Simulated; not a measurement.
A (101) slab of Al2Ru (I4/mmm (No. 139)), 12 planes, outer planes Ru (top) and Al (bottom), with 12 atoms (Al8Ru4) in a surface cell of A = 14.238 Å², as cut from the bulk:

```
CELL_PARAMETERS angstrom
3.14971 0.00000 0.00000
-1.57486 4.52044 0.00000
0.00000 0.00000 25.80384
ATOMIC_POSITIONS crystal
Al 0.70070 0.40140 0.29065
Al 0.42067 0.84134 0.32712
Ru 0.12137 0.24275 0.36610
Al 0.82208 0.64415 0.40507
Al 0.54204 0.08409 0.44154
Ru 0.24275 0.48549 0.48051
Al 0.94345 0.88690 0.51949
Al 0.66342 0.32683 0.55595
Ru 0.36412 0.72824 0.59493
Al 0.06482 0.12964 0.63390
Al 0.78479 0.56958 0.67037
Ru 0.48549 0.97098 0.70935
```

All numbers below come from DFT PBE, scalar-relativistic, plane waves, PAW. Plane waves to 420 eV, a k mesh through Γ of 12×8×1 on the computed 12-atom cell and Gaussian smearing (0.10 eV); no spin polarisation. A dipole correction removes the field between periodic images along c.

Against the same 12 atoms in the bulk, the slab as cut lies 5.165 eV higher and the relaxed slab 4.816 eV higher.

Task: Work out the surface energy before and after relaxation.

Result: The slab has two faces, so γ = (E_slab − N·E_bulk)/(2A), the mean of both. As cut: 5.165/(2 × 14.238) = 0.1814 eV/Å², and 1 eV/Å² = 16.02 J/m², so γ = 2.91 J/m². Relaxed: 4.816/(2 × 14.238) = 0.1691 eV/Å² = 2.71 J/m². Relaxation recovers 7 % of the cost of cutting.

Task: What is the ideal work of this cut, per area?

Result: Griffith's ideal work is 2γ: 5.81 J/m² if the new faces stay rigid, 5.42 J/m² if they relax. Other cuts parallel to this plane can cost less. One thickness was run, 12 planes, so γ can still shift with it.

Wall times, where recorded: PBE single point (2 runs, 3 to 12 atoms), 46 to 48 s each; PBE cell relaxation (3 atoms), 65 s; PBE relaxation (12 atoms), 6.2 min. They ran on one thread of various Arm Neoverse and Intel Xeon processors. Launch command: `dft run input.yaml --threads 1 --pin off --max-ram 2560MiB --backend cpu --events-out ev --progress --plain --runs-dir out`. Each time covers all that its run computed. The hosts were shared, so the times are rough. The program was a development build.
